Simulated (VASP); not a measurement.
# TiCo3 (Pm-3m) in VASP: notebook

One crystal, TiCo3, is run at these levels: PBE+U; tasks: relaxation of cell and atoms.

Program: VASP 6.6.1. These are calculated values, not measurements. Logs are shortened: lines on timing, memory, paths and dates and some standing lists are left out, and cuts for length are marked.

**1. The crystal as given**

Symmetry: Pm-3m, No. 221, cubic system. Conventional cell: a = 3.571 Å, b = 3.571 Å, c = 3.571 Å, α = 90.00°, β = 90.00°, γ = 90.00°. Co (site symmetry 4/mmm) is surrounded by 8 Co at 2.53 Å and 4 Ti at 2.53 Å. Ti (site symmetry m-3m) is surrounded by 12 Co at 2.53 Å.

**2. Relaxation of cell and atoms, PBE+U, collinear spin, antiferromagnetic start**

INCAR

```
SYSTEM = TiCo3
PREC     = Accurate       ! precision mode
ENCUT    = 600            ! plane-wave cutoff, eV
EDIFF    = 1E-6           ! SCF threshold, eV
ISMEAR   = -1             ! smearing method
SIGMA    = 0.05           ! smearing width, eV
LREAL    = .FALSE.        ! projectors in reciprocal space
LASPH    = .TRUE.         ! aspherical terms in the spheres
NELM     = 100            ! most SCF steps
ALGO     = Normal         ! electronic algorithm
ISIF     = 3              ! what is computed and relaxed
LWAVE    = .FALSE.        ! write WAVECAR
LCHARG   = .FALSE.        ! write CHGCAR
ISPIN    = 2              ! spin polarisation
MAGMOM   = 2 -2 2 -1      ! initial moments
LORBIT   = 11             ! projections on sites
LMAXMIX  = 4              ! l up to which the mixer works
LDAU     = .TRUE.         ! DFT+U
LDAUTYPE = 2            
LDAUL    = 2 2            ! shell
LDAUU    = 2 2            ! U, eV
LDAUJ    = 0 0          
LDAUPRINT= 1            
GGA      = PE             ! functional
IBRION   = 2              ! ionic algorithm
NSW      = 40             ! ionic steps
EDIFFG   = -0.02          ! ionic threshold
```

KPOINTS

```
Automatic mesh
0
G
  6 6 6
  0 0 0
```

POSCAR

```
TiCo3
1.0
    3.5710000000      0.0000000000      0.0000000000
    0.0000000000      3.5710000000      0.0000000000
    0.0000000000      0.0000000000      3.5710000000
Co Ti
3 1
Direct
    0.5000000000      0.5000000000      0.0000000000
    0.5000000000      0.0000000000      0.5000000000
    0.0000000000      0.5000000000      0.5000000000
    0.0000000000      0.0000000000      0.0000000000
```

Potentials or basis: VASP PAW PBE potentials, release 64 (Co, Ti_sv).

Command:

```bash
$ cat potpaw_PBE.64/Co/POTCAR potpaw_PBE.64/Ti_sv/POTCAR > POTCAR
$ mpirun -np 1 vasp_std > vasp.out
```

OUTCAR:

```text
SYSTEM = TiCo3
   PREC = Accurate
   ENCUT = 600
   EDIFF = 1E-6
   ISMEAR = -1
   LREAL = .FALSE.
   LASPH = .TRUE.
   NELM = 100
   ISIF = 3
   ISPIN = 2
   LORBIT = 11
   GGA = PE
   IBRION = 2
   NSW = 40
   EDIFFG = -0.02

 ion  position               nearest neighbor table
   1  0.500  0.500  0.000-   2 2.53   3 2.53   4 2.53   2 2.53   3 2.53   2 2.53   4 2.53   2 2.53
                             3 2.53   4 2.53   3 2.53   4 2.53
   2  0.500  0.000  0.500-   1 2.53   3 2.53   4 2.53   1 2.53   4 2.53   1 2.53   3 2.53   1 2.53
                             3 2.53   4 2.53   4 2.53   3 2.53
   3  0.000  0.500  0.500-   1 2.53   2 2.53   4 2.53   1 2.53   4 2.53   2 2.53   4 2.53   4 2.53
                             1 2.53   2 2.53   1 2.53   2 2.53
   4  0.000  0.000  0.000-   1 2.53   2 2.53   3 2.53   2 2.53   3 2.53   1 2.53   3 2.53   3 2.53
                             1 2.53   2 2.53   2 2.53   1 2.53

  LATTYP: Found a simple cubic cell.
 ALAT       =     3.5710000000

  Lattice vectors:

 A1 = (   3.5710000000,   0.0000000000,   0.0000000000)
 A2 = (   0.0000000000,   3.5710000000,   0.0000000000)
 A3 = (   0.0000000000,   0.0000000000,   3.5710000000)

Analysis of symmetry for initial positions (statically):
=====================================================================
 Subroutine PRICEL returns:
 Original cell was already a primitive cell.

 Routine SETGRP: Setting up the symmetry group for a
 simple cubic supercell.

 Subroutine GETGRP returns: Found 48 space group operations
 (whereof 48 operations were pure point group operations)
 out of a pool of 48 trial point group operations.

The static configuration has the point symmetry O_h .

Analysis of symmetry for dynamics (positions and initial velocities):
=====================================================================
 Subroutine PRICEL returns:
 Original cell was already a primitive cell.

 Routine SETGRP: Setting up the symmetry group for a
 simple cubic supercell.

 Subroutine GETGRP returns: Found 48 space group operations
 (whereof 48 operations were pure point group operations)
 out of a pool of 48 trial point group operations.

The dynamic configuration has the point symmetry O_h .

Analysis of structural, dynamic, and magnetic symmetry:
=====================================================================
 Subroutine PRICEL returns:
 Original cell was already a primitive cell.

 Routine SETGRP: Setting up the symmetry group for a
 simple cubic supercell.

 Subroutine GETGRP returns: Found 16 space group operations
 (whereof 16 operations were pure point group operations)
 out of a pool of 48 trial point group operations.

The overall configuration has the point symmetry D_4h.

 Subroutine INISYM returns: Found 16 space group operations
 (whereof 16 operations are pure point group operations),
 and found     1 'primitive' translations

----------------------------------------------------------------------------------------

                                     Primitive cell

  volume of cell :      45.5375

  direct lattice vectors                    reciprocal lattice vectors
     3.571000000  0.000000000  0.000000000     0.280033604  0.000000000  0.000000000
     0.000000000  3.571000000  0.000000000     0.000000000  0.280033604  0.000000000
     0.000000000  0.000000000  3.571000000     0.000000000  0.000000000  0.280033604

  length of vectors
     3.571000000  3.571000000  3.571000000     0.280033604  0.280033604  0.280033604

  position of ions in fractional coordinates (direct lattice)
     0.500000000  0.500000000  0.000000000
     0.500000000  0.000000000  0.500000000
     0.000000000  0.500000000  0.500000000
     0.000000000  0.000000000  0.000000000

  ion indices of the primitive-cell ions
   primitive index   ion index
                 1           1
                 2           2
                 3           3
                 4           4

----------------------------------------------------------------------------------------

 KPOINTS: Automatic mesh

Automatic generation of k-mesh.
 Grid dimensions read from file:
[... 52 lines left out ...]
   ions per type =               3   1
   NGX,Y,Z   is equivalent  to a cutoff of  13.97, 13.97, 13.97 a.u.
   NGXF,Y,Z  is equivalent  to a cutoff of  27.93, 27.93, 27.93 a.u.
 SYSTEM =  TiCo3
   PREC   = accura    normal or accurate (medium, high low for compatibility)
   ISTART =      0    job   : 0-new  1-cont  2-samecut
   ICHARG =      2    charge: 1-file 2-atom 10-const
   ISPIN  =      2    spin polarized calculation?
   LNONCOLLINEAR =      F non collinear calculations
   LSORBIT =      F    spin-orbit coupling
   LASPH  =      T    aspherical Exc in radial PAW
   ENCUT  =  600.0 eV  44.10 Ry    6.64 a.u.   7.13  7.13  7.13*2*pi/ulx,y,z
   NELM   =    100;   NELMIN=  2; NELMDL= -5     # of ELM steps
   EDIFF  = 0.1E-05   stopping-criterion for ELM
   LREAL  =      F    real-space projection
   EDIFFG = -.2E-01   stopping-criterion for IOM
   NSW    =     40    number of steps for IOM
   IBRION =      2    ionic relax: 0-MD 1-quasi-New 2-CG
   NFREE  =      1    steps in history (QN), initial steepest desc. (CG)
   ISIF   =      3    stress and relaxation
   ISYM   =      2    0-nonsym 1-usesym 2-fastsym
   POTIM  = 0.5000    time-step for ionic-motion
   TEBEG  =    0.0;   TEEND  =   0.0 temperature during run
   PSTRESS=    0.0 pullay stress
   NELECT =      39.0000    total number of electrons
   NUPDOWN=      -1.0000    fix difference up-down
   EMIN   =  10.00;   EMAX   =-10.00  energy-range for DOS
   EFERMI =   0.00;   METHOD = LEGACY
   ISMEAR =    -1;   SIGMA  =   0.05  broadening in eV -4-tet -1-fermi 0-gaus
   EFERMI_NEDOS =   21; number of points for ismear=-14 and -15
   IALGO  =     38    algorithm
   IMIX   =      4    mixing-type and parameters
     AMIX     =   0.40;   BMIX     =  1.00
     AMIX_MAG =   1.60;   BMIX_MAG =  1.00
  volume/ion in A,a.u.               =      11.38        76.83
  Fermi-wavevector in a.u.,A,eV,Ry     =   1.554676  2.937911 32.885512  2.417017
  Thomas-Fermi vector in A             =   2.658727
   LORBIT       =     11    0 simple, 1 ext, 2 COOP (PROOUT), +10 PAW based schemes
 LDA+U is selected, type is set to LDAUTYPE =  2
   angular momentum for each species LDAUL =     2    2
   U (eV)           for each species LDAUU =   2.0  2.0
   J (eV)           for each species LDAUJ =   0.0  0.0
   GGA     = PE    functional components
   LHFCALC =     F    Hartree Fock is set to
   AEXX    =    0.0000 exact exchange contribution
   IVDW    =     0    specifies the selected vdW correction
   LEPSILON=     F    determine dielectric tensor
   LRPA    =     F    only Hartree local field effects (RPA)
 conjugate gradient relaxation of ions
 spin polarized calculation
  energy-cutoff  :      600.00
  volume of cell :       45.54
 maximum number of plane-waves:      1568
 NGX is ok and might be reduce to    30
   NGX = 15   NGY = 15   NGZ = 15

--------------------------------------- Ionic step        1  -------------------------------------------

 number of electron      38.9999988 magnetization       0.9270663

 Free energy of the ion-electron system (eV)
  ---------------------------------------------------
  ext. energy  EPLUGINS =         0.00000000
  ---------------------------------------------------
  free energy    TOTEN  =       -22.95009420 eV

  energy without entropy =      -22.91867784  energy(sigma->0) =      -22.93438602

------------------------ aborting loop because EDIFF is reached ----------------------------------------

  FORCE on cell =-STRESS in cart. coord.  units (eV):
  Direction    XX          YY          ZZ          XY          YZ          ZX
  --------------------------------------------------------------------------------------
  -------------------------------------------------------------------------------------
  Total        1.3289816      3.9352203      1.3289816      0.0000000     -0.0000000     -0.0000000
  in kB       46.7584403    138.4554600     46.7584403      0.0000000     -0.0000000     -0.0000000
  external PRESSURE =      77.3241135 kB  Pullay stress =       0.0000000 kB
[... 95 lines left out ...]
  FREE ENERGIE OF THE ION-ELECTRON SYSTEM (eV)
  ---------------------------------------------------
  free  energy   TOTEN  =       -23.0259505909 eV

  energy  without entropy=      -22.9859334384  energy(sigma->0) =      -23.00594201

 E-fermi :   9.9964     XC(G=0): -12.9088

 val. band max:        9.9750542643   @ k =   0.1667   0.0000   0.0000
 cond. band min:      10.0107659798   @ k =   0.5000   0.0000   0.5000
 fundamental gap:      0.0357117155
 Fermi energy:         9.9964209263

 spin component 1

 k-point     1 :       0.0000    0.0000    0.0000
  band No.  band energies     occupation
      1     -47.2141      1.00000
      2     -23.4346      1.00000
      3     -23.4202      1.00000
      4     -23.4202      1.00000
      5       1.9068      1.00000
      6       4.6427      1.00000
[... 1289 lines left out ...]
     23      11.4275      0.00000
     24      11.8086      0.00000

 [... further k-points ...]

[... ionic steps 4 to 17 ...]

--------------------------------------- Ionic step       18  -------------------------------------------

 number of electron      38.9999996 magnetization       2.7407703

------------------------ aborting loop because EDIFF is reached ----------------------------------------
[... 203 lines left out ...]
--------------------------------------- Ionic step       20  -------------------------------------------

 number of electron      38.9999999 magnetization       2.7407842

 Free energy of the ion-electron system (eV)
  ---------------------------------------------------
  ext. energy  EPLUGINS =         0.00000000
  ---------------------------------------------------
  free energy    TOTEN  =       -23.31515217 eV

  energy without entropy =      -23.29096528  energy(sigma->0) =      -23.30305872

 E-fermi :  10.2760     XC(G=0): -13.0268

 val. band max:       10.2708141077   @ k =   0.3333   0.1667   0.1667
 cond. band min:      10.2831518647   @ k =   0.5000   0.0000   0.0000
 fundamental gap:      0.0123377570
 Fermi energy:        10.2759842261

 spin component 1

 k-point     1 :       0.0000    0.0000    0.0000
  band No.  band energies     occupation
      1     -46.8665      1.00000
      2     -23.0895      1.00000
      3     -23.0814      1.00000
      4     -23.0814      1.00000
      5       2.0863      1.00000
      6       4.9579      1.00000
[... 1322 lines left out ...]
  FREE ENERGIE OF THE ION-ELECTRON SYSTEM (eV)
  ---------------------------------------------------
  free  energy   TOTEN  =       -23.3151521650 eV

  energy  without entropy=      -23.2909652848  energy(sigma->0) =      -23.30305872

 reached required accuracy - stopping structural energy minimisation

 total charge

# of ion       s       p       d       tot
------------------------------------------
    1        0.492   0.492   7.333   8.316
    2        0.492   0.477   7.392   8.361
    3        0.492   0.492   7.333   8.316
    4        2.268   6.193   1.836  10.296
--------------------------------------------------
tot          3.743   7.653  23.893  35.290

 magnetization (x)

# of ion       s       p       d       tot
------------------------------------------
    1       -0.007  -0.053   1.414   1.354
    2       -0.012  -0.057   1.175   1.106
    3       -0.007  -0.053   1.414   1.354
    4       -0.015  -0.050  -0.698  -0.763
--------------------------------------------------
tot         -0.041  -0.213   3.305   3.051
```

It took 38 min on 1 thread of AMD EPYC 9R45 (Zen 5), shared host; peak memory 0.22 GiB.

What came out:

```
Free energy                                           : -23.3152 eV
Relaxed volume                                        : 11.87 Å³/atom
Relaxed cell                                          : a = 3.582 Å, b = 3.700 Å, c = 3.582 Å, α = 90.00°, β = 90.00°, γ = 90.00°
Space group after relaxing (to 0.05 Å)                : P4/mmm (No. 123)
Energy gained by relaxing                             : 91.3 meV/atom
Ionic steps                                           : 20
Pressure after relaxing                               : 0.1 GPa
Band gap on the k mesh                                : none (metal or under the smearing width)
Net moment                                            : 2.74 μB per cell
Site moments                                          : Co +1.35, +1.11; Ti -0.76 μB
Valence electrons inside the program's atomic spheres : Co 8.32, 8.36; Ti 10.30
```

The path:
```tsv
step	energy change (eV)	largest force (eV/Å)	pressure (GPa)	volume (Å³)
1	0.0000	0.0000	7.73	45.54
2	-0.0691	0.0000	-5.40	49.24
3	-0.0759	0.0000	-2.23	48.22
4	-0.1698	0.0000	-2.05	48.46
5	-0.3006	0.0000	-2.58	48.64
6	-0.3335	0.0000	-3.31	48.59
7	-0.3447	0.0000	-3.31	48.53
8	-0.3488	0.0000	-3.27	48.50
9	-0.3505	0.0000	-3.24	48.48
10	-0.3512	0.0000	-3.27	48.47
11	-0.3516	0.0000	-3.28	48.47
12	-0.3542	0.0000	2.47	46.90
13	-0.3601	0.0000	-0.25	47.60
14	-0.3616	0.0000	-0.14	47.57
15	-0.3633	0.0000	0.06	47.51
16	-0.3646	0.0000	0.41	47.37
17	-0.3573	0.0000	1.23	47.08
18	-0.3648	0.0000	0.55	47.33
19	-0.3633	0.0000	-1.26	47.83
20	-0.3651	0.0000	0.08	47.47
```

Final structure:
```yaml
crystal:
  lattice:
    - [3.58177, 0.00000, 0.00000]
    - [0.00000, 3.70017, 0.00000]
    - [0.00000, 0.00000, 3.58177]
  atoms:
    - { symbol: Co, position: [0.50000, 0.50000, 0.00000] }
    - { symbol: Co, position: [0.50000, 0.00000, 0.50000] }
    - { symbol: Co, position: [0.00000, 0.50000, 0.50000] }
    - { symbol: Ti, position: [0.00000, 0.00000, 0.00000] }
```

Levels at points of the mesh, in eV from the Fermi level:
Spin up:
```tsv
k point	band 17	band 18	band 19	band 20	band 21	band 22	band 23	band 24
(0.00, 0.00, 0.00)	-1.43	-0.94	-0.85	-0.85	1.74	1.88	2.41	3.09
(0.50, 0.00, 0.00)	-2.09	-2.00	-1.94	-1.62	-0.85	0.88	0.95	1.20
(0.00, 0.50, 0.00)	-2.03	-2.02	-2.02	-1.96	-0.94	1.11	1.11	1.41
(0.50, 0.50, 0.00)	-2.69	-2.11	-1.80	-1.78	-1.62	0.77	0.81	1.43
(0.50, 0.00, 0.50)	-2.59	-2.40	-1.85	-1.85	-1.62	0.87	0.87	1.51
(0.50, 0.50, 0.50)	-1.22	-1.17	-1.17	-0.32	0.30	0.44	0.44	1.26
```
Spin down:
```csv
k point,band 14,band 15,band 16,band 17,band 18,band 19,band 20,band 21,band 22,band 23
"(0.00, 0.00, 0.00)",-1.25,0.27,0.75,0.84,0.94,0.94,1.33,2.39,2.50,2.55
"(0.50, 0.00, 0.00)",-2.10,-0.82,-0.51,-0.42,0.01,0.27,0.55,0.59,0.66,0.95
"(0.00, 0.50, 0.00)",-1.88,-0.72,-0.66,-0.66,-0.57,0.19,0.76,0.85,0.85,1.08
"(0.50, 0.50, 0.00)",-1.64,-1.40,-1.20,-0.81,-0.47,-0.10,-0.06,-0.02,1.05,1.06
"(0.50, 0.00, 0.50)",-1.67,-1.58,-1.58,-0.75,-0.18,-0.07,0.12,0.12,1.26,1.26
"(0.50, 0.50, 0.50)",-1.03,-0.55,-0.55,-0.34,-0.01,0.10,0.10,0.86,1.04,1.04
```

Eigenvalues of the final occupation matrices:
```tsv
site	spin	trace	eigenvalues
site 1 d	1	4.39	0.86 0.86 0.87 0.89 0.92
site 1 d	2	2.97	0.38 0.46 0.65 0.67 0.82
site 2 d	1	4.30	0.84 0.84 0.85 0.88 0.89
site 2 d	2	3.12	0.44 0.59 0.59 0.69 0.81
site 3 d	1	4.39	0.86 0.86 0.87 0.89 0.92
site 3 d	2	2.97	0.38 0.46 0.65 0.67 0.82
site 4 d	1	0.58	0.10 0.10 0.12 0.12 0.13
site 4 d	2	1.28	0.21 0.21 0.29 0.29 0.29
```

Caveat: the U is typed as a test and isn't derived for this compound. PBE usually gives volumes a little too large and moduli too small.

(Part 1 of 3 ends here.)
